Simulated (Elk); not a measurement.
## LuP: near-edge spectrum at the P L2,3 edge

```
Lu P
1.0
     0.00000    2.76186    2.76186
     2.76186    0.00000    2.76186
     2.76186    2.76186    0.00000
Lu P
1 1
Direct
  0.00000 0.00000 0.00000
  0.50000 0.50000 0.50000
```

Atom numbers follow the list: Lu1, P2.

The conventional cell has a = 5.524 Å, b = 5.524 Å, c = 5.524 Å, α = 90.00°, β = 90.00°, γ = 90.00°. Around Lu (atom 1) lie 6 P at 2.76 Å. Around P (atom 2) lie 6 Lu at 2.76 Å.

Structure from Materials Project entry mp-10192 (possibly hypothetical), not relaxed further.

The calculation used DFT, PBE, all-electron APW+lo, Dirac cores, scalar-relativistic bands with second-variational spin-orbit coupling in Elk 11.2.3 with local patches.

Settings: a Γ-centred 10×10×10 k mesh, Fermi–Dirac smearing of 0.272 eV, R·Kmax = 8 on the mean sphere radius, lmax = 10, no spin polarisation; Elk's stock basis has no local orbital for empty d or f shells, so empty levels can lie too high; no run of a second program bears this one out, and levels, gaps and moments can depend on Elk's basis and start; Elk's second-variational spin–orbit coupling lacks p1/2 local orbitals, so p splittings of heavy atoms come out low, by 10 to 20 %.

The P 2p shell is put among the bands by a local orbital, and Im ε is summed over dipole transitions between independent particles: no core hole and no many-body shifts, Lorentzian width 0.27 eV, then smoothed by a Gaussian of σ = 0.45 eV. The mean is that of the xx, yy and zz components. Energies count from the threshold (the core level to the lowest empty state), 117 eV on the Kohn–Sham scale; measured edges lie higher. Transitions from the deeper spin–orbit partner start 0.9 eV higher, and overlap the range shown. Heights depend on the basis, and the smearing of the occupations adds weight just under the threshold. Peak positions grow less certain, by 1 to 2 eV, past some 12 eV over an onset, and fine ripples come from the finite k mesh.

Intensity scaled to 100 at the maximum of the mean:

| E − threshold (eV) | mean |
| --- | --- |
| -1.5 | 5 |
| -0.8 | 6 |
| -0.1 | 8 |
| 0.6 | 12 |
| 1.3 | 20 |
| 2.0 | 30 |
| 2.7 | 44 |
| 3.4 | 64 |
| 4.1 | 80 |
| 4.8 | 82 |
| 5.6 | 85 |
| 6.3 | 96 |
| 7.0 | 100 |
| 7.7 | 87 |
| 8.4 | 63 |
| 9.1 | 49 |
| 9.8 | 56 |
| 10.5 | 64 |
| 11.2 | 63 |
| 11.9 | 54 |
| 12.6 | 53 |
| 13.3 | 69 |
| 14.0 | 85 |
| 14.7 | 90 |
| 15.4 | 82 |
| 16.1 | 67 |
| 16.8 | 59 |
| 17.5 | 61 |

(1) List the distinct peaks of the mean spectrum (prominence of 5 units or more within this range), on the full energy grid.

Results:

(1) 6.7 eV (100), 10.7 eV (65), 14.7 eV (90).

Cost: the Elk run behind this (2 atoms in its input) took 4.4 min of wall time on one thread (processor not recorded). Command: `OMP_NUM_THREADS=1 elk`.
